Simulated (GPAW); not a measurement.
Runs of GPAW 26.7.0 on SrO. The structure is cubic, space group Fm-3m (No. 225). The conventional cell has a = 5.133 Å, b = 5.133 Å, c = 5.133 Å, α = 90.00°, β = 90.00°, γ = 90.00°. Around Sr (site symmetry m-3m) lie 6 O at 2.57 Å. O (site symmetry m-3m) has 6 Sr at 2.57 Å as nearest neighbours. 

```csv
task,level,potentials or basis,cell,k mesh,cutoff (eV),smearing,optimizer,fmax,max steps,convergence,response ecut,grid spacing,gap on the mesh (eV),pressure (GPa),V0 of scaled cells (Å³/atom),relaxed volume (Å³/atom),B0 (GPa)
relaxation of cell and atoms,RPBE+D3(BJ),"the program's PAW data sets (release 1.2.1) made for this functional, pw",relaxed,9 × 9 × 9,800,fermi-dirac 0.05 eV,LBFGS,0.05 eV/Å,100,density=1e-05 forces=0.0001,-,-,3.42,-0.4,-,14.85,-
dielectric tensor,LDA,"the program's PAW data sets (release 1.2.1) made for this functional, pw",as given,7 × 7 × 7,600,fermi-dirac 0.001 eV,-,-,-,-,80 eV,-,3.30,-,-,-,-
relaxation of cell and atoms,revPBE+D3(BJ),"the program's PAW data sets (release 1.2.1) made for this functional, pw",relaxed,9 × 9 × 9,800,fermi-dirac 0.05 eV,FIRE,0.05 eV/Å,100,density=1e-05 forces=0.0001,-,-,3.51,0.4,-,17.14,-
band structure,BLYP,"PAW data sets generated in the run's folder for this functional, pw",as given,9 × 9 × 9,800,fermi-dirac 0.05 eV,-,-,-,-,-,-,3.55,(b),-,-,-
single point,TB-mBJ,"GPAW PAW data sets for LDA (gpaw-data 1.2.1), pw",as given,10 × 10 × 10,800,fermi-dirac 0.05 eV,-,-,-,-,-,-,(a),-,-,-,-
relaxation of cell and atoms,PBEsol+D3(BJ)+ATM,"PAW data sets generated in the run's folder for this functional, pw",relaxed,9 × 9 × 9,800,fermi-dirac 0.05 eV,BFGS,0.02 eV/Å,60,density=1e-05 forces=0.0001,-,-,3.29,0.1,-,16.49,-
band structure,PBE,"GPAW PAW data sets (gpaw-data 1.2.1), fd",as given,7 × 7 × 7,-,fermi-dirac 0.05 eV,-,-,-,-,-,0.2 Å,3.43,-,-,-,-
relaxation of cell and atoms,revPBE+D4,"the program's PAW data sets (release 1.2.1) made for this functional, pw",relaxed,9 × 9 × 9,800,fermi-dirac 0.05 eV,BFGS,0.02 eV/Å,40,density=1e-05 forces=0.0001,-,-,3.52,0.1,-,17.48,-
equation of state,PBE,"GPAW PAW data sets (gpaw-data 1.2.1), pw",as given,9 × 9 × 9,800,fermi-dirac 0.05 eV,-,-,-,-,-,-,-,-,17.63,-,84
band structure,revPBE,"the program's PAW data sets (release 1.2.1) made for this functional, pw",as given,9 × 9 × 9,800,fermi-dirac 0.05 eV,-,-,-,-,-,-,3.51,6.1,-,-,-
equation of state,PBEsol+D3,"PAW data sets generated in the run's folder for this functional, pw",as given,7 × 7 × 7,800,fermi-dirac 0.05 eV,-,-,-,-,-,-,-,-,16.61,-,97
band structure,RPBE,"the program's PAW data sets (release 1.2.1) made for this functional, pw",as given,9 × 9 × 9,800,fermi-dirac 0.05 eV,-,-,-,-,-,-,3.54,6.9,-,-,-
```

Alike in all rows: no spin polarisation.

**Question.** Estimate the missing entries.

**Answer.** (a) 4.96; (b) 6.7.

Caveats: an odd mesh through Γ misses points on the zone boundary, where band edges often lie (some runs); the real-space grid changes only in steps as the cell moves (some runs); the volume moved by -12 % from the deposited cell, more than functionals usually miss (some runs); the long-wavelength limit can be off by a per cent or two (some runs); a model potential gives levels but no total energy (some runs); the PAW data sets were made with another functional, which shifts forces and pressure a little (some runs); the real-space grid adds noise to forces (some runs).

A k mesh can miss the band edges, and the runs leave out spin-orbit coupling on Sr.

Not every run made on this cell is shown here.

Timing: 12 timed runs behind this (inputs of 2 atoms) needed 41 s to 7.4 min of wall time each (median 59 s), on one thread of various AMD EPYC and Arm Neoverse processors. Among them: BLYP band structure, 41 s; revPBE band structure, 50 s; PBE band structure, 57 s; TB-mBJ single point, 61 s; RPBE+D3(BJ) cell relaxation, 73 s; PBE equation of state, 2.1 min. Each time covers all that its run computed. The hosts were shared with other jobs.
